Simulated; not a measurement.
All cells below were computed with PBE (plane-wave PAW, no spin polarisation, atoms fixed as given).

Problem. Rank them by the largest positive Bader charge, smallest first.
A.
Ta2C (420 eV, 12×12×7 mesh on the cell that ran, as a rule the primitive one, fermi-dirac 0.1 eV)
```
Ta C
1.0
     3.08356    0.00000    0.00000
    -1.54178    2.67044    0.00000
     0.00000    0.00000    4.91082
Ta C
2 1
Direct
  0.33330 0.66670 0.25201
  0.66670 0.33330 0.74799
  0.00000 0.00000 0.00000
```
B.
ZrRh (420 eV, 10×10×10 mesh on the cell that ran, as a rule the primitive one, fermi-dirac 0.1 eV)
```
Zr Rh
1.0
     3.33717    0.00000    0.00000
     0.00000    3.33717    0.00000
     0.00000    0.00000    3.33717
Zr Rh
1 1
Cartesian
  1.6686 1.6686 1.6686
  0.0000 0.0000 0.0000
```
C.
Hg (420 eV, 5×6×5 mesh on the cell that ran, as a rule the primitive one, fermi-dirac 0.1 eV)
```
Hg
1.0
     3.82150   -0.26050    0.45985
     0.32738    3.23834   -0.18599
     0.26243    0.19223    4.13418
Hg
2
Cartesian
  3.1685 1.2110 3.2836
  1.6243 2.9857 1.1502
```

Solution. C (+0.00 e), A (+0.96 e), B (+1.45 e).

Origins: Hg, a disordered cell; Ta2C, a database entry at a rescaled volume; ZrRh, a database entry at a rescaled volume. Caveats for one or more cells: the k mesh is coarse if the cell is a metal; atoms or cell far from equilibrium.

Run times: 3 timed runs behind this (inputs of 2 to 3 atoms) took 7.9 to 49 s of wall time each, on 1 to 2 threads (processor not recorded). The program was a development build.
